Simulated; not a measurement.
# BaTiO3 (P1): notebook, part 3 of 3

The steps go on from the part before.

## 6. Relaxation of cell and atoms, PBE+U

input.yaml reads:

```yaml
crystal:
  lattice:
    - [3.9998, 0.0, 0.0]
    - [0.0, 3.9998, 0.0]
    - [0.0, 0.0, 8.036]
  atoms:
    - { symbol: Ba, position: [0.99933387, 0.00148967, 0.00205798] }
    - { symbol: Ba, position: [0.00066613, 0.99851033, 0.49794202] }
    - { symbol: Ti, position: [0.48935347, 0.49786156, 0.23992239] }
    - { symbol: Ti, position: [0.51064653, 0.50213844, 0.74207761] }
    - { symbol: O, position: [0.50279005, 0.50209599, 0.01077264] }
    - { symbol: O, position: [0.49720995, 0.49790401, 0.50522736] }
    - { symbol: O, position: [0.50567457, 0.00167772, 0.25809841] }
    - { symbol: O, position: [0.49432543, 0.99832228, 0.75690159] }
    - { symbol: O, position: [0.00776503, 0.499712, 0.26264036] }
    - { symbol: O, position: [0.99223497, 0.500288, 0.75235964] }
hamiltonian:
  xc: pbe
  pseudopotentials: { kind: paw }
  hubbard: { sites: [{ species: Ti, l: d, u_eff: 5.0 }] }
kpoints:
  mp_grid: { grid: [7, 7, 4] }
scf:
  occupations: { method: fermi_dirac, width: 0.05 }
output:
  forces: true
  stress: true
  eigenvalues: true
relax:
  f_tol: 0.01
  max_steps: 40
  cell: { stress_tol: 0.05 }
```

Potentials or basis: built-in PAW.

Started as:

```
$ dft run input.yaml --threads 4 --pin off --max-ram 11264MiB --backend cpu --events-out ev --progress --plain --runs-dir out
```

The log of the run:

```text
Warning: RAYON_NUM_THREADS=4 ignored (pool sized by the plan → 4); use --threads N
Ba: projections on atomic orbitals take those of the free atom [Kr 4d10] 5s2 5p6 6s2, of charge +0.00 (hamiltonian.pseudopotentials.projection_atoms); the dataset's partial waves leave at most 9.7e-6 of an orbital's norm unspanned inside its sphere
Ti: projections on atomic orbitals take those of the free atom [Ne] 3s2 3p6 3d2 4s2, of charge +0.00 (hamiltonian.pseudopotentials.projection_atoms); the dataset's partial waves leave at most 4.1e-7 of an orbital's norm unspanned inside its sphere
O: projections on atomic orbitals take those of the free atom [He] 2s2 2p4, of charge +0.00 (hamiltonian.pseudopotentials.projection_atoms); the dataset's partial waves leave at most 1.9e-8 of an orbital's norm unspanned inside its sphere
Engine: dft, aarch64-unknown-linux-gnu
Pseudopotentials: kind: paw
Pseudopotential: Ba, paw, valence charge 10, recommended cutoff 420 eV (normal), Ba.paw
Pseudopotential: Ti, paw, valence charge 12, recommended cutoff 420 eV (normal), Ti.paw
Pseudopotential: O, paw, valence charge 6, recommended cutoff 420 eV (normal), O.paw
Functional definition: PBE
  parameter kappa = 0.804
  parameter beta = 0.06672455060314922
  exchange = pbe_x(kappa = kappa, mu = beta*pi^2/3)
  correlation = pbe_c(beta = beta)
Crystal: 10 atoms, lattice volume = 128.563 Å³
Basis set: ecut = 420 eV, 2475 PW (Γ), exchange–correlation on 54×54×108 points (8 copies of the dense FFT grid, shifted against one another)
Bands: 50, of which v1, the nominal top of the filled ones, is band 40 counted from 1 (39 counted from 0)
[... 267 lines left out ...]
  atom  10  O     -0.00029695    -0.00046422     0.00021993
  max |Σ_I F_I| component: 8.73e-6 eV/Å
--- Stress (GPa, compression-positive) ---
       -0.006777       0.002967      -0.000012
        0.002967       0.003313      -0.002095
       -0.000012      -0.002095      -0.015545
  P = ⅓ Tr σ = -0.0063 GPa (-0.063 kbar)
--- Band table (eV; the first three rows and the last of 99) ---
  k-point 0: bands = ["-47.8887", "-47.8872", "-24.0885", "-24.0577", "-24.0507", "-24.0478", "-24.0445", "-24.0433", "-14.7650", "-14.6651", "-6.9201", "-6.7912", "-5.9880", "-5.9805", "-5.9567", "-5.8821", "0.0455", "0.0468", "0.0502", "0.2146", "0.2205", "0.4070", "6.1028", "7.2648", "7.2740", "7.6211", "7.6235", "7.6284", "8.0527", "8.1654", "8.4407", "8.4905", "8.8343", "8.8381", "8.9616", "9.1591", "9.1908", "9.6453", "9.6768", "9.6799", "12.6621", "12.6812", "12.7564", "12.7743", "13.8009", "13.8019", "13.8110", "13.8606", "13.9118", "15.1060"]
  k-point 1: bands = ["-47.8886", "-47.8875", "-24.0833", "-24.0607", "-24.0508", "-24.0495", "-24.0445", "-24.0435", "-14.7507", "-14.6801", "-6.8873", "-6.7927", "-5.9928", "-5.9776", "-5.9604", "-5.9147", "0.0704", "0.0740", "0.0996", "0.1891", "0.1943", "0.3551", "6.3050", "7.3365", "7.3461", "7.3743", "7.5922", "7.6002", "8.1894", "8.2459", "8.4842", "8.5424", "8.6921", "8.7144", "8.8686", "9.2400", "9.2601", "9.3286", "9.6035", "9.6418", "12.6878", "12.7601", "12.8688", "12.8709", "13.6826", "13.6971", "13.8107", "13.8492", "14.2027", "15.3581"]
  k-point 2: bands = ["-47.8884", "-47.8880", "-24.0715", "-24.0711", "-24.0509", "-24.0506", "-24.0442", "-24.0438", "-14.7157", "-14.7157", "-6.8240", "-6.8239", "-5.9741", "-5.9739", "-5.9683", "-5.9682", "0.1288", "0.1289", "0.1329", "0.1330", "0.2283", "0.2284", "6.8193", "6.8194", "7.4853", "7.4853", "7.4951", "7.4951", "8.4364", "8.4370", "8.4687", "8.4689", "8.6478", "8.6481", "8.8277", "8.8278", "9.4271", "9.4277", "9.4390", "9.4396", "12.7258", "12.7267", "13.2607", "13.2610", "13.3031", "13.3034", "13.8250", "13.8259", "14.8737", "14.8739"]
  k-point 98: bands = ["-47.8875", "-47.8870", "-24.0860", "-24.0850", "-24.0775", "-24.0567", "-24.0500", "-24.0496", "-14.6419", "-14.5859", "-6.7674", "-6.4171", "-6.0477", "-5.9789", "-5.9546", "-5.9452", "-0.0865", "-0.0428", "0.0731", "0.1986", "0.2381", "0.3368", "5.8872", "6.1047", "6.4802", "6.8133", "7.1018", "7.2736", "7.4561", "7.4601", "7.7935", "7.9123", "8.0462", "8.5291", "8.9741", "9.0959", "9.1133", "9.1997", "9.2401", "9.8330", "13.0372", "13.7893", "13.8048", "13.8661", "13.8839", "14.0500", "14.5093", "15.0590", "15.8403", "16.8358"]
Occupation matrices written to <dir>
--- Relaxed structure (14 steps of the walk, 12 accepted, 2 SCFs on fresh bases) ---
  F+E_penalty+E_count = -20310.59393956 eV   max|allowed force component| = 1.678e-3 eV/Å   (the final SCF, on the basis selected at the relaxed cell)
  cell:  # Å, volume = 132.6669 Å³
    - [4.049706814710038, 0.004074312614038543, -0.004893575908669162]
    - [0.004074312614038543, 4.042072799413204, -0.004241540971991928]
    - [-0.009831685584795587, -0.008521681896826625, 8.104693241611878]
  atoms:
    - { symbol: Ba, position: [1.0060698861459532, 0.005253998817644935, -0.0003614389717379202] }
    - { symbol: Ba, position: [0.006061709009815539, 1.0052527323451128, 0.499644301805043] }
    - { symbol: Ti, position: [0.5147995557956759, 0.5130379060205807, 0.24514922215934962] }
    - { symbol: Ti, position: [0.5147510461177714, 0.5130285004479167, 0.7451486050603869] }
    - { symbol: O, position: [0.49545662680406516, 0.49591441103639844, 0.008761115079694947] }
    - { symbol: O, position: [0.49545886697388725, 0.4959158251420437, 0.5087645776679346] }
    - { symbol: O, position: [0.49517288969914397, -0.010049407997435969, 0.2552728610336603] }
    - { symbol: O, position: [0.4952039984099079, 0.9899509530668837, 0.7552720180038209] }
    - { symbol: O, position: [-0.011506227887719604, 0.495845749087935, 0.25517459827312305] }
    - { symbol: O, position: [0.9885316489314988, 0.49584933203292, 0.7551741398887245] }
```

occupation_matrices:

```text
# The occupation matrices of the corrected shells as a run of the program 0.0.0 ended. An entry of
# hamiltonian.hubbard.sites starts from them by `starting_ns: <path of this file>`, where that key's refused
# combinations let it.
# Free energy -20310.593940 eV.
# projection_atom_Ba: [Kr 4d10] 5s2 5p6 6s2
[... 34 lines left out ...]
    matrix:
      - [0.2839883158997977, -0.001907265969131884, -0.0017006790978739493, -8.218480699705493e-5, 0.003245939489776323]
      - [-0.001907265969131884, 0.1682530482155396, -0.0010414411545134688, -0.003293723715397941, -0.0010667488344131499]
      - [-0.0017006790978739493, -0.0010414411545134688, 0.16756835847149604, 0.00290349966206803, -0.0011727192281907857]
      - [-8.218480699705491e-5, -0.003293723715397941, 0.0029034996620680297, 0.28381675837305986, -1.738135586843883e-5]
      - [0.003245939489776323, -0.0010667488344131499, -0.0011727192281907857, -1.738135586843883e-5, 0.16732571454157594]
```

Wall time 7.2 min (4 threads of Arm Neoverse V1, shared host); peak memory 1.1 GiB.

What came out:

```yaml
Free_energy: -20310.5939 eV
Relaxed_volume: 13.27 Å³/atom
Relaxed_cell: a = 4.050 Å, b = 4.042 Å, c = 8.105 Å, α = 90.12°, β = 90.14°, γ = 89.88°
Space_group_after_relaxing_to_0.05_Å: R3m (No. 160)
Energy_gained_by_relaxing: 12.0 meV/atom
Ionic_steps: 14
Pressure_after_relaxing: 0.0 GPa
Band_gap_on_the_k_mesh: 2.68 eV
```

Forces on the atoms (eV/Å):
```
Ba   0.000  0.000  0.000
Ba   0.000  0.000  0.000
Ti   0.000  0.001 -0.001
Ti   0.001  0.002 -0.001
O    0.000  0.000  0.000
O    0.000  0.000  0.000
O    0.000 -0.001  0.000
O    0.000 -0.001  0.000
O    0.000  0.000  0.000
O    0.000  0.000  0.000
```

The path:
```tsv
step	energy change (eV)	largest force (eV/Å)	volume (Å³)
1	0.0000	1.3638	128.56
2	0.0149	1.1925	133.22
3	-0.0922	0.2407	132.08
4	-0.1038	0.0270	132.14
5	-0.1036	0.0392	132.26
6	-0.1043	0.0096	132.38
7	-0.1043	0.0099	132.40
8	-0.1043	0.0093	132.39
9	-0.1043	0.0096	132.40
10	-0.1043	0.0151	132.40
11	-0.1047	0.0021	132.40
12	-0.1200	0.0021	132.40
13	-0.1193	0.0024	132.67
14	-0.1202	0.0024	132.67
```

Final structure:
```xyz
10
Lattice="4.0497 0.0041 -0.0049 0.0041 4.0421 -0.0042 -0.0098 -0.0085 8.1047" Properties=species:S:1:pos:R:3 pbc="T T T"
Ba    4.0743    0.0253   -0.0079
Ba    0.0237    4.0591    4.0452
Ti    2.0845    2.0737    1.9822
Ti    2.0794    2.0694    6.0345
O     2.0084    2.0065    0.0665
O     2.0035    2.0022    4.1189
O     2.0028   -0.0408    2.0665
O     2.0020    3.9970    6.1146
O    -0.0471    2.0020    2.0661
O     3.9979    2.0019    6.1135
```

Levels at points of the mesh, in eV from the valence-band top:
```csv
k point,band 37,band 38,band 39,band 40,band 41,band 42,band 43,band 44
"(0.00, 0.00, 0.00)",-0.79,-0.34,-0.31,-0.30,2.68,2.70,2.77,2.79
"(0.00, 0.00, -0.50)",-0.56,-0.56,-0.54,-0.54,2.74,2.74,3.28,3.28
```

Eigenvalues of the final occupation matrices:
| site | spin | trace | eigenvalues |
| --- | --- | --- | --- |
| site 1 | 1 | 1.07 | 0.17 0.17 0.17 0.28 0.28 |
| site 2 | 1 | 1.07 | 0.17 0.17 0.17 0.28 0.28 |

Caveat: odd divisions of the mesh miss points on the zone boundary, where band edges often lie, so the gap on the mesh can be too wide; the plane-wave basis is chosen anew once the cell has moved, so the energies of steps on either side of that aren't comparable; the pressure holds a Pulay correction of +0.5 GPa for the finite cutoff; spin-orbit coupling is left out, which moves the levels of the heavy elements. Zero-point motion and thermal expansion aren't in these numbers.

## 7. Overview

| task | level | U | cell | cutoff (eV) | hubbard projectors | double counting | gap on the mesh (eV) | pressure (GPa) | relaxed volume (Å³/atom) | largest force (eV/Å) |
| --- | --- | --- | --- | --- | --- | --- | --- | --- | --- | --- |
| relaxation of cell and atoms | RPBE | - | relaxed | 420 | - | - | 2.62 | 0.0 | 14.10 | 0.01 |
| single point | PBE | - | as given | 800 | - | - | 2.05 | 3.1 | - | 0.96 |
| relaxation of cell and atoms | LDA | - | relaxed | 420 | - | - | 2.19 | 0.0 | 12.28 | - |
| single point | PBE | - | as given | 600 | - | - | 2.05 | 3.1 | - | 0.96 |
| relaxation of cell and atoms | PBE+U | Ti d U = 5 eV | relaxed | 420 | ortho-atomic (the default) | fll (the default) | 2.68 | 0.0 | 13.27 | - |

Alike in all rows: potentials or basis built-in PAW; no spin polarisation; k mesh 7 × 7 × 4; smearing fermi-dirac 0.05 eV.

Caveats: odd divisions of the mesh miss points on the zone boundary, where band edges often lie, so the gap on the mesh can be too wide; spin-orbit coupling is left out, which moves the levels of the heavy elements; the plane-wave basis is chosen anew once the cell has moved, so the energies of steps on either side of that aren't comparable (some runs); the PAW data sets come from PBE, with cores solved anew for the run's functional, which leaves a small shift of forces and pressure (some runs).

Absolute energies hang on the potentials; compare differences alone.
